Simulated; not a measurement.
The cell is ZnSnN2 (Pna2_1) from a database of computed structures; cell and atoms were relaxed with r2SCAN. The symmetry is Pna2_1 (No. 33, orthorhombic); conventional cell a = 5.847 Å, b = 6.733 Å, c = 5.473 Å, 13.47 Å³ an atom. Zn has 4 N at 2.05–2.07 Å; Sn has 4 N at 2.06–2.08 Å; N has 2 Zn at 2.05–2.07 Å and 2 Sn at 2.07–2.08 Å; N has 2 Zn at 2.05 Å and 2 Sn at 2.06–2.07 Å.

4 runs of the program on this cell differ in the functional (and in the settings that go with it). Levels are in eV from each run's valence top; v1 is the last filled band, c1 the first empty one.

Run A, mean stress 0.0 GPa (compression positive):
```
point     v2     v1    c1    c2
    Γ  -0.04   0.00  0.53  3.27
    X  -0.40  -0.40  2.93  2.93
    S  -0.85  -0.85  3.55  3.55
```

Run B, mean stress +4.8 GPa (compression positive):
```
point     v2     v1    c1    c2
    Γ  -0.04   0.00  0.23  2.83
    X  -0.38  -0.38  2.57  2.57
    S  -0.82  -0.82  3.14  3.14
```

Run C, mean stress -0.8 GPa (compression positive):
```
point     v2     v1    c1    c2
    Γ  -0.01   0.00  2.01  4.90
    X  -0.45  -0.45  4.54  4.54
    S  -0.95  -0.95  5.23  5.23
```

Run D, mean stress -0.6 GPa (compression positive):
```
point     v2     v1    c1    c2
    Γ  -0.02   0.00  1.36  4.18
    X  -0.44  -0.44  3.81  3.81
    S  -0.93  -0.93  4.49  4.49
```

**Question.** Match the runs to PBE, r2SCAN, HSE06, PBE0.

**Answer.** A is r2SCAN, B is PBE, C is PBE0, D is HSE06. In order of the gap: PBE 0.23, r2SCAN 0.53, HSE06 1.36, PBE0 2.01 eV. The stress vanishes for r2SCAN, which relaxed the cell.

The values are computed, spin-unpolarised, and not measurements.

Spin-orbit coupling is left out, which matters wherever the heavy atoms make up the band edges.

The program warns that its thresholds are loose for a hybrid's stress.

The meshes of the hybrids are coarse, so their gaps aren't converged to the digits shown.

Wall time of the runs with 16 atoms in the input: r2SCAN single point, 7.4 s; PBE band structure, 9.5 s; PBE relaxation, 11 s; r2SCAN relaxation, 11 s; PBE0 single point, 99 s; HSE06 single point, 1.7 min. They ran on one NVIDIA H100 GPU, with 2 threads of AMD EPYC 7R13 (Zen 3). This isn't a like-for-like benchmark. The hosts were shared, and the program was a development build.
